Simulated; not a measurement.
# NiO2 (R-3m): further runs

One crystal, NiO2, is run at these levels: PBE; tasks: single point.

Everything below comes from runs of the program. Logs are shortened: lines on timing, memory, paths and dates and some standing lists are left out, and cuts for length are marked.

## (1) Starting point

The structure is trigonal, space group R-3m (No. 166). Conventional cell: a = 2.804 Å, b = 2.804 Å, c = 20.923 Å, α = 90.00°, β = 90.00°, γ = 120.00°. Around Ni (site symmetry -3m) lie 6 O at 1.88 Å. O (site symmetry 3m) has 3 Ni at 1.88 Å as nearest neighbours.

The cell comes from a database or a generator and needn't be the stable form of this composition.

## (2) Single point, PBE, collinear spin, program default start

input.yaml reads:

```yaml
crystal:
  lattice:
    - [1.4021288975, 0.8095194964, 6.9742947559]
    - [-1.4021288975, 0.8095194964, 6.9742947559]
    - [0.0, -1.6190389928, 6.9742947559]
  atoms:
    - { symbol: Ni, position: [0.0, 0.0, 0.0] }
    - { symbol: O, position: [0.378789, 0.378789, 0.378789] }
    - { symbol: O, position: [0.621211, 0.621211, 0.621211] }
hamiltonian:
  xc: pbe
  pseudopotentials: { kind: paw }
magnetization:
  spin_polarized: true
  initial_magnetization: 0.0
  spin_locking: { lock_magnetization: hard }
kpoints:
  mp_grid: { grid: [9, 9, 9] }
scf:
  occupations: { method: fermi_dirac, width: 0.05 }
  lower_state_search: "off"
output:
  forces: true
  stress: true
  eigenvalues: true
```

Potentials or basis: built-in PAW.

The run is started by

```console
> dft run input.yaml --threads 2 --pin off --max-ram 5632MiB --backend cpu --events-out ev --progress --plain --runs-dir out
```

What it wrote:

```text
Warning: output.stress: scf.convergence.dr2_threshold = 1e-7 eV (the SCF's general default) is looser than the 3e-10 eV advised for a printed stress (1e-10 eV for each atom of the cell: 3). What an SCF threshold leaves in a stress goes as its square root, and in the free energy as the threshold itself, and one threshold admits the most on a small cell: of the crystals measured, under no hybrid functional and no lock of the moments, on runs that ended without the residual-converged pass, on stresses that held no estimate of that error, the worst erred by over 100 MPa in a component at 1e-7 eV an atom and by under 5 at 1e-10. Set scf.convergence.dr2_threshold to 3e-10 eV or tighter. The threshold is an SCF's pass mark: one that does not reach it within its budget of iterations ends unconverged, or closes short of it on a stop that the run arms, and scf.convergence.dr2_threshold's page says what that costs each kind of run
Warning: RAYON_NUM_THREADS=2 ignored (pool sized by the plan → 2); use --threads N
basis.fft_grid_basis auto: the FFT boxes are laid along the combinations [[1, 0, -1], [0, 1, -1], [0, 0, 1]] of the cell's own vectors, 2.804, 2.804 and 7.160 Å long. The dense box has 20×20×48 points. Along the cell's own vectors, as sized, it would have 48×48×48, 5.76 times as many. Of the 12 symmetry operations that the crystal satisfies within crystal.symmetry.tolerance (time reversal apart; of a slab, those that keep its plane) the dense box along the cell's own vectors carries 12, and the one as laid loses 8 of those. basis.fft_grid_basis: typed keeps the cell's own vectors: state it where this run's energies or levels are differenced outside the engine with another run's, or held beside a run that keeps those vectors.
Engine: dft, aarch64-unknown-linux-gnu
Pseudopotentials: kind: paw
Pseudopotential: Ni, paw, valence charge 18, recommended cutoff 420 eV (normal), Ni.paw
Pseudopotential: O, paw, valence charge 6, recommended cutoff 420 eV (normal), O.paw
Functional definition: PBE
  parameter kappa = 0.804
  parameter beta = 0.06672455060314922
  exchange = pbe_x(kappa = kappa, mu = beta*pi^2/3)
  correlation = pbe_c(beta = beta)
Crystal: 3 atoms, lattice volume = 47.497 Å³
Basis set: ecut = 420 eV, 941 PW (Γ), FFT grids on a1−a3, a2−a3, a3, exchange–correlation on 40×40×96 points (8 copies of the dense FFT grid, shifted against one another)
Bands: 19, of which v1, the nominal top of the filled ones, is band 15 counted from 1 (14 counted from 0)
Symmetry: 12 space group operations
Space group: R-3m (ITA 166), of the structure as read, at distance tolerance 3.6e-5 Å
k-points: 85 of 729
Non-local potential: Ni, projectors of the file, l = 0: 3, l = 1: 2, l = 2: 3, l = 3: 1
Non-local potential: O, projectors of the file, l = 0: 2, l = 1: 2, l = 2: 1
PAW form: soft (Blöchl's): semilocal exchange-correlation on the pseudo side does not see the compensation charge
PAW one-centre angular grid: Ni, 590 points (default); XC on 64 Gauss nodes
PAW one-centre angular grid: O, 110 points (default); XC on 64 Gauss nodes
Initial density: superposition of atomic densities (chi_scale 0.1, normalization cell, long waves kept (reshape's long-wave potential 0.55 eV rms))
Initial wavefunctions: pseudopotential atomic-orbital guess
Functional: x = pbe(κ = 0.804, μ = 0.2195149727645171), c = pbe(β = 0.06672455060314922)
SCF iter   1: F=—  HF=-6976.190356 eV  |F-HF|=—  |Δ(HF+E_count)|=         —  Δρ=1.48e-1 (↑1.48e-1 ↓1.48e-1)  dr2=3.54e1  dr2_m=0.00e0  M=0.000 μB ∫|m|=0.000 μB  β_m=0.30  ethr=3.10e-3  ⟨swp⟩=6.4  Hψ=8186  notcnv=0
preconditioner: auto → none  [insulator: Δε(μ)=0.144 eV  Ē_g=13.312 eV  σ=0.050 eV  W_gap=0.61  n_scr=4 (ndim 8)  ℏωp=25.3 eV  f_vac=0.405  D(μ)=1.05/eV (n_scr^D=4)  ε∞_Penn≈4.6]
SCF iter   2: F=—  HF=-6980.511196 eV  |F-HF|=—  |Δ(HF+E_count)|=    4.32e0  Δρ=2.03e-1 (↑2.03e-1 ↓2.03e-1)  dr2=5.45e1  dr2_m=0.00e0  M=0.000 μB ∫|m|=0.000 μB  β_m=0.17  ethr=3.10e-3  ⟨swp⟩=4.0  Hψ=4902  notcnv=0
SCF iter   3: F=—  HF=-6972.530106 eV  |F-HF|=—  |Δ(HF+E_count)|=    7.98e0  Δρ=7.87e-2 (↑7.87e-2 ↓7.87e-2)  dr2=6.59e0  dr2_m=0.00e0  M=0.000 μB ∫|m|=0.000 μB  β_m=0.43  ethr=3.10e-3  ⟨swp⟩=4.6  Hψ=4683  notcnv=0
SCF iter   4: F=—  HF=-6972.907097 eV  |F-HF|=—  |Δ(HF+E_count)|=   3.77e-1  Δρ=8.05e-2 (↑8.05e-2 ↓8.05e-2)  dr2=9.78e0  dr2_m=0.00e0  M=0.000 μB ∫|m|=0.000 μB  β_m=0.45  ethr=3.10e-3  ⟨swp⟩=3.7  Hψ=4414  notcnv=0
SCF iter   5: F=—  HF=-6972.237099 eV  |F-HF|=—  |Δ(HF+E_count)|=   6.70e-1  Δρ=5.42e-2 (↑5.42e-2 ↓5.42e-2)  dr2=4.34e0  dr2_m=0.00e0  M=0.000 μB ∫|m|=0.000 μB  β_m=0.54  ethr=3.10e-3  ⟨swp⟩=2.0  Hψ=2595  notcnv=0
SCF iter   6: F=—  HF=-6971.797183 eV  |F-HF|=—  |Δ(HF+E_count)|=   4.40e-1  Δρ=1.57e-2 (↑1.57e-2 ↓1.57e-2)  dr2=3.43e-1  dr2_m=0.00e0  M=0.000 μB ∫|m|=0.000 μB  β_m=0.66  ethr=3.10e-3  ⟨swp⟩=2.8  Hψ=2406  notcnv=0
SCF iter   7: F=—  HF=-6971.759597 eV  |F-HF|=—  |Δ(HF+E_count)|=   3.76e-2  Δρ=1.68e-3 (↑1.68e-3 ↓1.68e-3)  dr2=4.01e-3  dr2_m=0.00e0  M=0.000 μB ∫|m|=0.000 μB  β_m=0.67  ethr=1.14e-3  ⟨swp⟩=2.1  Hψ=2496  notcnv=0
SCF iter   8: F=—  HF=-6971.759488 eV  |F-HF|=—  |Δ(HF+E_count)|=   1.09e-4  Δρ=6.48e-4 (↑6.48e-4 ↓6.48e-4)  dr2=6.05e-4  dr2_m=0.00e0  M=0.000 μB ∫|m|=0.000 μB  β_m=0.67  ethr=1.34e-5  ⟨swp⟩=2.1  Hψ=2381  notcnv=0
SCF iter   9: F=—  HF=-6971.759439 eV  |F-HF|=—  |Δ(HF+E_count)|=   4.91e-5  Δρ=1.04e-4 (↑1.04e-4 ↓1.04e-4)  dr2=1.69e-5  dr2_m=0.00e0  M=0.000 μB ∫|m|=0.000 μB  β_m=0.74  ethr=2.02e-6  ⟨swp⟩=1.3  Hψ=1835  notcnv=0
SCF iter  10: F=—  HF=-6971.759439 eV  |F-HF|=—  |Δ(HF+E_count)|=   2.20e-7  Δρ=5.01e-5 (↑5.01e-5 ↓5.01e-5)  dr2=3.30e-6  dr2_m=0.00e0  M=0.000 μB ∫|m|=0.000 μB  β_m=0.78  ethr=5.63e-8  ⟨swp⟩=2.2  Hψ=2552  notcnv=0
SCF iter  11: F=-6971.759439 eV  HF=-6971.759439 eV  |F-HF|=1.69e-8  |Δ(HF+E_count)|=   3.80e-7  Δρ=4.35e-6 (↑4.35e-6 ↓4.35e-6)  dr2=1.54e-8  dr2_m=0.00e0  M=0.000 μB ∫|m|=0.000 μB  ethr=3.33e-10  ⟨swp⟩=5.8  Hψ=8959  notcnv=0
SCF 1 converged in 11 iterations: F = -6971.759439 eV  dr2 = 1.54e-8
SCF converged after 11 iterations
Stability checked in part: among states of this total moment the steps that led to this state did not find it unstable. No probe was made; neither looks for a lower state of another moment (fixed_total_moment; see scf.lower_state_search)
Magnetization: 0.0000 μB (15.0000 up, 15.0000 down)
Absolute magnetization: 0.0000 μB (∫|ρ↑−ρ↓|)
Spin contamination: 0.0000 ħ² per cell (⟨S²⟩ above its minimum at these occupations)
Per-site moments (μB) at R_I (Å): [(0.0, 0.7745569663953489), (0.0, 0.7745569663953489), (0.0, 0.7745569663953493)]
Free energy (F): -6971.759439 eV
Harris-Foulkes:  -6971.759439 eV  (|F-HF|=1.69e-8)
Internal energy: -6971.759438 eV  (E = F + TS)
E sigma→0 (E₀):  -6971.759438 eV
Entropy (-TS):   -0.000000 eV (-0.000 meV/atom)
Fermi energy:    2.594336 (↑ 2.594336, ↓ 2.594336) eV
--- Per-component energies (eV) ---
  E_band       = -658.407070
  E_kinetic    = 623.190026
  E_local      = -9968.111018  (includes V_loc(G=0)·N_el)
  E_nonlocal   = 722.021517
  E_hartree    = 4417.799428
  E_xc         = -230.894618
  E_vxc        = -295.698676  (∫ρ·V_xc dr)
  E_paw        = -1934.101428  (= ΣΔE_a)
  E_vpaw       = -575.425076  (= ΣTr[D̂ρ^β])
  E_aug_tail   = 0.004772  (compensation charges beyond the density's cutoff)
  E_ewald      = -601.668119
  E_smearing   = -0.000000  (= −TS)
  E_closure    = 0.000000  (closes the sum)
  Σ components = -6971.759439   (vs F -6971.759439, Δ=0.00e0)
--- Forces (eV/Å), atoms counted from 1 ---
  atom   1  Ni    -0.00000000     0.00000000     0.00000000
  atom   2  O      0.00000000    -0.00000000    -0.02920175
  atom   3  O      0.00000000     0.00000000     0.02920175
  max |Σ_I F_I| component: 3.78e-31 eV/Å
--- Stress (GPa, compression-positive) ---
        1.394150       0.000000       0.000000
        0.000000       1.394150      -0.000000
        0.000000      -0.000000      -0.215072
  P = ⅓ Tr σ = 0.8577 GPa (8.577 kbar)
--- Band table (eV; the first three rows and the last of 170) ---
  k-point 0 ↑: bands = ["-102.1021", "-62.5299", "-62.5299", "-62.2656", "-17.3958", "-15.1373", "-3.3093", "-3.3093", "-3.3052", "-0.0106", "-0.0106", "0.7373", "1.0369", "1.0369", "1.8066", "4.3336", "4.3336", "8.8218", "12.3303"]
  k-point 1 ↑: bands = ["-102.1016", "-62.5356", "-62.5313", "-62.2648", "-17.2381", "-15.1415", "-3.4057", "-3.2106", "-3.1395", "-0.5091", "-0.3119", "0.7983", "1.0129", "1.2345", "1.8978", "3.9452", "4.2474", "9.2399", "12.6380"]
  k-point 2 ↑: bands = ["-102.1002", "-62.5502", "-62.5348", "-62.2627", "-16.8082", "-15.1631", "-3.5525", "-2.9633", "-2.7383", "-1.6403", "-0.7433", "0.6488", "1.3242", "1.3289", "1.7742", "3.3064", "4.1260", "10.2857", "13.4590"]
  k-point 84 ↓: bands = ["-102.1016", "-62.5356", "-62.5313", "-62.2648", "-17.2378", "-15.1421", "-3.4072", "-3.2106", "-3.1272", "-0.5089", "-0.3118", "0.7942", "0.9702", "1.2347", "1.9161", "3.9418", "4.2475", "9.8488", "10.9860"]
```

It took 2.6 s on 2 threads of Arm Neoverse V2, shared host; peak memory 0.37 GiB.

What came out:

| Item | Value |
| --- | --- |
| Free energy | -6971.7594 eV |
| Pressure | 0.9 GPa |
| Largest force | 0.029 eV/Å |
| Net moment | 0.00 μB per cell |
| Absolute moment | 0.00 μB per cell |

Forces on the atoms (eV/Å):
```
Ni   0.000  0.000  0.000
O    0.000  0.000 -0.029
O    0.000  0.000  0.029
```

Stress tensor (GPa, compression positive):
```
 1.39  0.00  0.00
 0.00  1.39  0.00
 0.00  0.00 -0.22
```

Caveat: the pressure holds a Pulay correction of +0.6 GPa for the finite cutoff; the total moment is fixed, so each spin has its own Fermi level; the thresholds are loose for stress.

## (3) Single point, PBE, collinear spin, ferromagnetic start

input.yaml, as its differences from that of step 2:

```diff
@@ -6,3 +6,3 @@
   atoms:
-    - { symbol: Ni, position: [0.0, 0.0, 0.0] }
+    - { symbol: Ni, position: [0.0, 0.0, 0.0], spin: 0.2 }
     - { symbol: O, position: [0.378789, 0.378789, 0.378789] }
@@ -14,3 +14,3 @@
   spin_polarized: true
-  initial_magnetization: 0.0
+  initial_magnetization: 0.2
   spin_locking: { lock_magnetization: hard }
```

Potentials or basis: built-in PAW.

The run is started by

```console
> dft run input.yaml --threads 2 --pin off --max-ram 5632MiB --backend cpu --events-out ev --progress --plain --runs-dir out
```

Run time: 5.8 s. Hardware: 2 threads of Arm Neoverse V2, shared host; peak memory 0.39 GiB.

Results (log left out):

* Free energy: -6971.6356 eV
* Pressure: 1.5 GPa
* Largest force: 0.033 eV/Å
* Net moment: 0.20 μB per cell
* Absolute moment: 0.20 μB per cell
* Site moments: Ni +0.13; O +0.03 μB

Forces on the atoms (eV/Å):
```
Ni   0.000  0.000  0.000
O    0.000  0.000 -0.033
O    0.000  0.000  0.033
```

Stress tensor (GPa, compression positive):
```
 2.38  0.00  0.00
 0.00  2.38  0.00
 0.00  0.00 -0.24
```

Caveat: the pressure holds a Pulay correction of +0.6 GPa for the finite cutoff; the total moment is fixed, so each spin has its own Fermi level; the thresholds are loose for stress.

## (4) Single point, PBE, collinear spin, ferromagnetic start

input.yaml, as its differences from that of step 3:

```diff
@@ -6,3 +6,3 @@
   atoms:
-    - { symbol: Ni, position: [0.0, 0.0, 0.0], spin: 0.2 }
+    - { symbol: Ni, position: [0.0, 0.0, 0.0], spin: 0.5 }
     - { symbol: O, position: [0.378789, 0.378789, 0.378789] }
@@ -14,3 +14,3 @@
   spin_polarized: true
-  initial_magnetization: 0.2
+  initial_magnetization: 0.5
   spin_locking: { lock_magnetization: hard }
```

The run is started by

```console
> dft run input.yaml --threads 2 --pin off --max-ram 5632MiB --backend cpu --events-out ev --progress --plain --runs-dir out
```

Run time: 6.2 s. Hardware: 2 threads of Arm Neoverse V2, shared host; peak memory 0.39 GiB.

The run converged. Its results:

- Free energy: -6971.4326 eV
- Pressure: 2.6 GPa
- Largest force: 0.013 eV/Å
- Net moment: 0.50 μB per cell
- Absolute moment: 0.50 μB per cell
- Site moments: Ni +0.32; O +0.07 μB

Forces on the atoms (eV/Å):
```
Ni   0.000  0.000  0.000
O    0.000  0.000 -0.013
O    0.000  0.000  0.013
```

Stress tensor (GPa, compression positive):
```
 3.91  0.00  0.00
 0.00  3.91  0.00
 0.00  0.00 -0.11
```

Caveat: the pressure holds a Pulay correction of +0.6 GPa for the finite cutoff; the total moment is fixed, so each spin has its own Fermi level; a cell with one magnetic atom can't hold antiferromagnetic order, which such compounds often take; the thresholds are loose for stress.

## (5) The runs side by side

| spin | fixed moment (μB) | pressure (GPa) | moment (μB) | largest force (eV/Å) |
| --- | --- | --- | --- | --- |
| collinear, program default start | 0.0 | 0.9 | 0.00 | 0.03 |
| collinear, ferromagnetic start | 0.2 | 1.5 | 0.20 | 0.03 |
| collinear, ferromagnetic start | 0.5 | 2.6 | 0.50 | 0.01 |

Alike in all rows: task single point; level PBE; potentials or basis built-in PAW; cell as given; k mesh 9 × 9 × 9; cutoff (eV) 420; smearing fermi-dirac 0.05 eV.

Caveats: the total moment is fixed, so each spin has its own Fermi level; the thresholds are loose for stress; a cell with one magnetic atom can't hold antiferromagnetic order, which such compounds often take (some runs).

Absolute energies hang on the potentials; compare differences alone.
